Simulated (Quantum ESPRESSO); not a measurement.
Crystal: NiPt.

```
Pt Ni
1.0
     2.70994    0.00000    0.00000
     0.00000    2.70994    0.00000
     0.00000    0.00000    3.57832
Pt Ni
1 1
Direct
  0.00000 0.00000 0.00000
  0.50000 0.50000 0.50000
```

The cell comes from a database or a generator and needn't be the stable form of this composition.

Base run:

```yaml
Program: Quantum ESPRESSO 7.5
Functional: PBEsol
Potentials_or_basis: GBRV 1.5 PBEsol
Cutoff: 612 eV
Density_cutoff: 4898 eV
k_mesh: 10 × 10 × 8
Occupations: fermi-dirac, width 0.05 eV
Spin: collinear spin, ferromagnetic start
Starting_moments: "[0.0, 1.0] μB"
```

Its results: band gap on the k mesh none (metal or under the smearing width); pressure -5.9 GPa; net moment 1.13 μB per cell; site moments Pt +0.37; Ni +0.80 μB.

**Question.** After a change of settings the same cell gave: band gap on the k mesh none (metal or under the smearing width); pressure 21.2 GPa; net moment 1.74 μB per cell; site moments Pt +0.18; Ni +1.63 μB. Which change was it?
A. k mesh from 10 × 10 × 8 to 8 × 8 × 7; hubbard terms from none to Ni d U = 1 eV, Pt d U = 1 eV; hubbard projectors from none to ortho-atomic
B. potentials or basis from GBRV 1.5 PBEsol to PseudoDojo 0.4.1 SR PBEsol standard; cutoff from 612 eV to 1333 eV; density cutoff from 4898 eV to 5333 eV; k mesh from 10 × 10 × 8 to 8 × 8 × 7; valence electrons from 34 to 36
C. k mesh from 10 × 10 × 8 to 8 × 8 × 7; hubbard terms from none to Ni d U = 8 eV, Pt d U = 8 eV; hubbard projectors from none to ortho-atomic
D. k mesh from 10 × 10 × 8 to 8 × 8 × 7; hubbard projectors from none to ortho-atomic

**Answer.** C.

Caveats: the U is typed as a test and isn't derived for this compound (some runs).

Not every run made on this cell is shown here.

Wall-clock times with 2 atoms in the input: PBEsol+U single point (7 runs), 33 to 38 s each on 2 MPI ranks of AMD EPYC 7R43 (Zen 3); PBEsol single point, 38 s on 2 MPI ranks of AMD EPYC 7R43 (Zen 3); PBEsol band structure (2 runs), 81 s to 2.3 min each on 2 MPI ranks of Arm Neoverse V2. This isn't a like-for-like benchmark. The hosts were shared with other jobs.
